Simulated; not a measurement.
A run of the program:

input.yaml

```yaml
crystal:
  lattice:
    - [3.536, 0.0, 0.0]
    - [-1.768, 3.0622658278, 0.0]
    - [0.0, 0.0, 6.004]
  atoms:
    - { symbol: Se, position: [0.6666666667, 0.3333333333, 0.7448] }
    - { symbol: Se, position: [0.3333333333, 0.6666666667, 0.2552] }
    - { symbol: Ti, position: [0.0, 0.0, 0.0] }
kpoints:
  mp_grid: { grid: [9, 9, 5] }
  band_path:
    path:
      - [0.0, 0.0, 0.0]
      - [0.5, 0.0, 0.0]
      - [0.3333333333, 0.3333333333, 0.0]
      - [0.0, 0.0, 0.0]
      - [0.0, 0.0, 0.5]
      - [0.5, 0.0, 0.5]
      - [0.3333333333, 0.3333333333, 0.5]
      - [0.0, 0.0, 0.5]
    npoints: 6
scf:
  occupations: { method: fermi_dirac, width: 0.05 }
hamiltonian:
  xc: pbesol
  pseudopotentials: { kind: all_electron, lapw: { basis_error: 0.002 } }
output:
  forces: true
  stress: true
  eigenvalues: true
```

Potentials or basis: all-electron LAPW, scalar-relativistic.

Launch:

```bash
$ dft run input.yaml --threads 2 --pin off --max-ram 8192MiB --backend cpu --events-out ev --progress --plain --runs-dir out
```

Hardware: 2 threads of Arm Neoverse V1, on a shared host.

**Question.** How long does it take, and how much memory?

**Answer.** Wall time 17 s on 2 threads of Arm Neoverse V1, with other jobs on the host, peak memory 0.38 GiB. Counts: scf iterations 8, plane waves 573, k points 50, bands 36.
